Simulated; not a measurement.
# BeCl2 under changes of volume

One of the cells (22.576 Å³/atom); the others are scaled copies at fixed shape and fractional positions:

```xyz
6
Lattice="-2.6425 4.9035 2.6135 2.6425 -4.9035 2.6135 2.6425 4.9035 -2.6135" Properties=species:S:1:pos:R:3 pbc="T T T"
Cl    1.5485    5.9990    0.0000
Cl    1.0940   -1.0955    2.6135
Cl    1.5485    3.8080    2.6135
Cl    1.0940    1.0955    0.0000
Be    0.0000    0.0000    3.9203
Be    0.0000    0.0000    1.3068
```

- Program: an electronic-structure code
- Functional: PBE
- Potentials or basis: built-in PAW
- Cutoff: 420 eV (not typed: the program's choice for these potentials)
- k mesh: 7 × 7 × 7
- Occupations: fermi-dirac, width 0.05 eV
- Spin: no spin polarisation

```csv
volume (Å³/atom),energy over the lowest point (meV/atom),pressure (GPa),gap on the mesh (eV),largest force (eV/Å)
21.222,26.69,4.6,6.52,0.705
21.673,15.40,3.4,6.54,0.469
22.125,7.39,2.3,6.56,0.249
22.576,2.34,1.3,6.56,0.043
23.028,0.00,0.4,6.48,0.149
23.479,0.10,-0.4,6.40,0.329
23.931,?,?,?,?
```

**Question.** What does the run at 23.931 Å³/atom give?

**Answer.** Energy over the lowest point 2.43 meV/atom; pressure -1.2 GPa; gap on the mesh 6.33 eV; largest force 0.497 eV/Å.

Worked out: A Birch-Murnaghan fit of order 3 (a polynomial in V^(-2/3)) to the other rows has its minimum at 23.23 Å³/atom with B0 = V·E''(V) = 43 GPa and B' = 4.0 at fixed shape and positions, which overstates the stiffness. It gives 2.43 meV/atom at 23.931 Å³/atom, against the run's 2.43, and -dE/dV = -1.2 GPa, against -1.2. 

Energies are extrapolated to zero smearing.

Caveats: odd divisions of the mesh miss points on the zone boundary, where band edges often lie, so the gap on the mesh can be too wide.

A mesh can miss the band edges.

Cost: 7 timed runs behind this (PBE single point; inputs of 6 atoms) needed 6 to 8.5 s of wall time each (median 6.7 s), on one thread of Intel Xeon at 2.3 GHz. Launch command: `dft run input.yaml --threads 1 --pin off --max-ram 3584MiB --backend cpu --events-out ev --progress --plain --runs-dir out`. The hosts were shared, and the program was a development build.
